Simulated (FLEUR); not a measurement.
The system is SiO2.

```xyz
6
Lattice="4.2332 0.0000 0.0000 0.0000 4.2332 0.0000 0.0000 0.0000 2.6935" Properties=species:S:1:pos:R:3 pbc="T T T"
Si    0.0000    0.0000    0.0000
Si    2.1166    2.1166    1.3467
O     3.4155    0.8177    1.3467
O     1.2989    1.2989    0.0000
O     0.8177    3.4155    1.3467
O     2.9343    2.9343    0.0000
```

The cell comes from a database or a generator and needn't be the stable form of this composition.

Base run:

```yaml
Program: FLEUR MaX-R8.1 (later development tree)
Functional: LDA
Potentials_or_basis: all-electron
Basis: FLAPW
Kmax: 5.9 1/bohr
k_mesh: 6 × 6 × 10
Occupations: fermi-dirac, width 0.05 eV
Spin: no spin polarisation
```

Its results: band gap on the k mesh 5.02 eV, direct.

**Question.** The run is repeated on the same cell with these changes: functional from LDA to r2SCAN. What comes out?

**Answer.** Band gap on the k mesh 5.99 eV, direct.

r2SCAN gives the wider gap, since meta-GGAs in the generalised Kohn-Sham scheme recover part of the derivative discontinuity.

Caveats: the meta-GGA is that of a development version, with a GGA for the radial functions and cores and without core tails (some runs).

Not every run made on this cell is shown here.

Wall time of the runs with 6 atoms in the input: r2SCAN band structure, 1.9 min on 4 MPI ranks of Intel Xeon 6975P-C (Granite Rapids); LDA band structure, 3 min on 4 MPI ranks of Arm Neoverse V1. This isn't a like-for-like benchmark. The hosts were shared, so the times are rough.
